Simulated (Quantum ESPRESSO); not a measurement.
The system is ScF3.

```xyz
4
Lattice="4.0125 0.0000 0.0000 0.0000 4.0125 0.0000 0.0000 0.0000 4.0125" Properties=species:S:1:pos:R:3 pbc="T T T"
Sc    0.0000    0.0000    0.0000
F     0.0000    0.0000    2.0062
F     0.0000    2.0062    0.0000
F     2.0062    0.0000    0.0000
```

```yaml
Program: Quantum ESPRESSO 7.5
Task: phonons
Functional: LDA
Potentials_or_basis: GBRV 1.5 LDA
Cutoff: 612 eV
Density_cutoff: 4898 eV
k_mesh: 4 × 4 × 4, shifted
Occupations: fermi-dirac, width 0.05 eV
Spin: no spin polarisation
Form_of_the_LDA_correlation: PZ81
Mixing_beta: 0.5
Most_SCF_iterations: 120
SCF_threshold: 8e-10 Ry
```

The cell and the atoms were relaxed first, to 15.67 Å³/atom (a = 3.973 Å, b = 3.973 Å, c = 3.973 Å, α = 90.00°, β = 90.00°, γ = 90.00°), and the response was taken there.

The first run showed a gap, so the response started from a second, tighter run with fixed occupations.

**Question.** Which optical modes does the crystal have at the zone centre, and which show in infrared and Raman spectra?

**Answer.** The optical modes are T2u + 2T1u. Infrared active: 2T1u. None is Raman active.

Optical modes at Γ, degenerate ones joined, polar ones without the macroscopic field:
| cm⁻¹ | components | symmetry | active in | IR intensity, summed ((D/Å)²/amu) |
| --- | --- | --- | --- | --- |
| 126 | 3 | T2u | silent | 0.00 |
| 190 | 3 | T1u | IR | 11.13 |
| 492 | 3 | T1u | IR | 42.20 |

Zone-centre frequencies without and with the macroscopic field along z (cm⁻¹):
```csv
,optical modes in rising order
without,126 126 126 190 190 190 492 492 492
with the field,126 126 126 190 190 249 492 492 696
```

Born effective charge tensors (e):
atom 1, Sc
```
3.97 0.00 0.00
0.00 3.97 0.00
0.00 0.00 3.97
```
atom 2, F
```
-0.64  0.00  0.00
 0.00 -0.64  0.00
 0.00  0.00 -2.67
```
atom 3, F
```
-0.64  0.00  0.00
 0.00 -2.67  0.00
 0.00  0.00 -0.64
```
atom 4, F
```
-2.67  0.00  0.00
 0.00 -0.64  0.00
 0.00  0.00 -0.64
```

Electronic dielectric tensor:
```
2.26 0.00 0.00
0.00 2.26 0.00
0.00 0.00 2.26
```

Static dielectric tensor, electrons and zone-centre modes:
```
7.73 0.00 0.00
0.00 7.73 0.00
0.00 0.00 7.73
```

Run time: the LDA phonon run behind this took 65 s of wall time on 4 MPI ranks of Intel Xeon Platinum 8488C (Sapphire Rapids). The host was shared, so the time is rough.
